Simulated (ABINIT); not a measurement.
Crystal: AlRh.

```xyz
2
Lattice="2.9773 0.0000 0.0000 0.0000 2.9773 0.0000 0.0000 0.0000 2.9773" Properties=species:S:1:pos:R:3 pbc="T T T"
Rh    1.4887    1.4887    1.4887
Al    0.0000    0.0000    0.0000
```

The cell comes from a database or a generator and needn't be the stable form of this composition.

Base run:

* Program: ABINIT 10.8.3 (patched build)
* Functional: BLYP
* Potentials or basis: JTH PAW PBE v2.0
* Cutoff: 517 eV
* k mesh: 9 × 9 × 9
* Occupations: fermi-dirac, width 0.05 eV
* Spin: no spin polarisation

Its results: band gap on the k mesh none (metal or under the smearing width); pressure 11.9 GPa.

Problem. The run is repeated on the same cell with these changes: functional from BLYP to PBEsol. What comes out?

Solution. Band gap on the k mesh none (metal or under the smearing width); pressure -0.8 GPa.

PBEsol binds more tightly than BLYP, so the same cell stands under less pressure.

Caveats: the PAW data sets were made with another functional, which shifts forces and pressure a little.

Wall time of the runs with 2 atoms in the input: BLYP band structure, 24 s; PBEsol band structure, 25 s. They ran on one thread of Arm Neoverse V1. Launch command: `abinit run.abi > log 2>&1`. Each time covers all that its run computed. The hosts were shared with other jobs.
